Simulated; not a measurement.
**CaF2: a tetragonal deformation path**

The task here is to estimate one member of a computed series from the others.

Method: DFT r2SCAN, scalar-relativistic, plane waves, PAW.

## The system as given

Symmetry: P4/mmm, No. 123, tetragonal system. The conventional cell has a = 3.750 Å, b = 3.750 Å, c = 3.023 Å, α = 90.00°, β = 90.00°, γ = 90.00°. Ca (site symmetry 4/mmm) is surrounded by 8 F at 2.41 Å. F (site symmetry mmm) is surrounded by 4 Ca at 2.41 Å.

Structure file:

```
Ca F
1.0
     3.74957    0.00000    0.00000
     0.00000    3.74957    0.00000
     0.00000    0.00000    3.02289
Ca F
1 2
Direct
  0.00000 0.00000 0.50000
  0.00000 0.50000 0.00000
  0.50000 0.00000 0.00000
```

It goes back to an entry of the Materials Project, which need not be the stable form.

No relaxation comes first: the listed cell is the starting point.

## The reference cell

The reference gives a free energy of -3447.3520 eV, pressure -3.34 GPa, largest force 0.000 eV/Å and gap on the mesh 5.81 eV. It was computed beforehand with the settings of the runs below.

The first run:

At fixed volume and fractional coordinates, lengths along (0.000, 0.000, 1.000) are scaled against those across it; ρ is that ratio over its starting value.

input.yaml reads:

```yaml
crystal:
  lattice:
    - [3.9583012, 0.0, 0.0]
    - [0.0, 3.9583012, 0.0]
    - [0.0, 0.0, 2.7124945175]
  atoms:
    - { symbol: Ca, position: [0.0, 0.0, 0.5] }
    - { symbol: F, position: [0.0, 0.5, 0.0] }
    - { symbol: F, position: [0.5, 0.0, 0.0] }
basis:
  ecutwfc: 500
kpoints:
  mp_grid: { grid: [8, 8, 8] }
hamiltonian:
  xc: r2scan
scf:
  occupations: { method: gaussian, width: 0.05 }
output:
  forces: true
  stress: true
  eigenvalues: true
```

Command:

```bash
> dft run input.yaml --threads 1 --pin off --max-ram 2560MiB --backend cpu --events-out ev --progress --plain --runs-dir out
```

Steps of the session up to this table: At ρ = 0.850; At ρ = 1.200; At ρ = 0.920; At ρ = 1.100; Point ρ = 0.960; Point ρ = 1.050; At ρ = 0.800; ρ = 1.300.

One of the session's tables, all rows but one given; the rest of the session is left out.

| ρ | ΔE (meV/atom) | pressure (GPa) | gap on the mesh (eV) |
| --- | --- | --- | --- |
| 0.800 | 279.5 | -1.8 | 5.05 |
| 0.850 | 145.8 | -2.4 | 5.43 |
| 0.920 | ? | ? | ? |
| 0.960 | 8.5 | -3.1 | 5.85 |
| 1.000 | 0.0 | -3.3 | 5.81 |
| 1.050 | 14.8 | -3.6 | 5.58 |
| 1.100 | 55.1 | -3.7 | 5.22 |
| 1.200 | 202.2 | -3.9 | 4.26 |
| 1.300 | 426.7 | -3.8 | 3.15 |

Estimate the missing values for ρ = 0.920.

Worked estimate for «ΔE (meV/atom)». A straight line through the neighbours (0.850, 145.8) and (0.960, 8.5) gives 145.8 + (8.5 − 145.8) × (0.920 − 0.850) / (0.960 − 0.850) = 58.4; a parabola fitted to 4 rows on both sides gives 34.8.

As computed: ΔE (meV/atom): 37.3; pressure (GPa): -2.9; gap on the mesh (eV): 5.78. In «ΔE (meV/atom)» the line misses by +21.1 and the parabola by -2.5.

Time and hardware: 9 of the runs behind this (r2SCAN single point; inputs of 3 atoms) took 5.5 to 8.2 s of wall time each (median 6 s), on one thread of Arm Neoverse V2. The hosts were shared, so the times are rough. The program was a development build.
